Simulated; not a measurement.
Input and command of a calculation (plane waves; scalar-relativistic PAW potentials unless the input names others):

```yaml
crystal:
  lattice:
    - [2.0833505305, 1.2028229896, 10.41981175]
    - [-2.0833505305, 1.2028229896, 10.41981175]
    - [0.0, -2.4056459792, 10.41981175]
  atoms:
    - { symbol: Bi, position: [0.4, 0.4, 0.4] }
    - { symbol: Bi, position: [0.6, 0.6, 0.6] }
    - { symbol: Te, position: [0.0, 0.0, 0.0] }
    - { symbol: Te, position: [0.2095, 0.2095, 0.2095] }
    - { symbol: Te, position: [0.7905, 0.7905, 0.7905] }
basis:
  ecutwfc: 420
kpoints:
  mp_grid: { grid: [12, 12, 12] }
hamiltonian:
  xc: pbe
scf:
  occupations: { method: fermi_dirac, width: 0.3 }
  n_extra_bands: 0
  max_iter: 50
output:
  forces: true
  eigenvalues: true
  stress: true
```

```bash
dft run input.yaml --threads 1 --pin off --max-ram 2560MiB --backend cpu --events-out ev --progress --plain --runs-dir out
```

Problem. What is wrong with this input?

Solution. The program refuses it, because of too few bands (scf.n_extra_bands: not typed → 0). Also changed, but not at fault: scf.occupations: {"method": "gaussian", "width": 0.03} → {"method": "fermi_dirac", "width": 0.3}. With the sound run's settings it is accepted.

Abridged log:
```
Error: inconsistent input (scf.n_extra_bands, scf.occupations.method): n_bands = 39 leaves no empty band above the 39 bands per channel that the deck's 78 electrons occupy, and the occupations search for the Fermi level (a smearing at a finite width, or tetrahedra): a level found among occupied bands alone can fill a metal as an insulator; raise scf.n_extra_bands until at least 40 bands are solved (omitted, it auto-derives to 52) (see scf.n_extra_bands in the input reference)
```